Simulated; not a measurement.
## CaS (Oldhamite): the effect of functional

The system is CaS (Oldhamite).

```
Ca S
1.0
     0.00000    2.86183    2.86183
     2.86183    0.00000    2.86183
     2.86183    2.86183    0.00000
Ca S
1 1
Direct
  0.00000 0.00000 0.00000
  0.50000 0.50000 0.50000
```

The cell isn't the ideal one: volume scaled by 1.02.

Alike in all runs:

- Program: an electronic-structure code
- Task: single point
- Potentials or basis: built-in PAW
- k mesh: 8 × 8 × 8
- Occupations: fermi-dirac, width 0.05 eV
- Spin: no spin polarisation

```tsv
functional	cutoff	gap on the mesh (eV)	pressure (GPa)
LDA	420 eV (not typed: the program's choice for these potentials)	2.19	-4.8
PBEsol	420 eV (not typed: the program's choice for these potentials)	?	?
r2SCAN	500 eV (not typed: the program's choice for these potentials)	2.83	-0.9
```

Q: What does the run with functional PBEsol give?

A: gap on the mesh 2.27 eV; pressure -2.7 GPa.

Caveats: the PAW data sets come from PBE, with cores solved anew for the run's functional, which leaves a small shift of forces and pressure.

A k mesh can miss the band edges.

Runs at the PBE level aren't shown here.

Wall-clock times with 2 atoms in the input: LDA single point, 0.63 s; PBEsol single point, 0.65 s; r2SCAN single point, 1.5 s. They ran on 2 threads of Arm Neoverse V2. Each time covers all that its run computed. The hosts were shared, and the program was a development build.
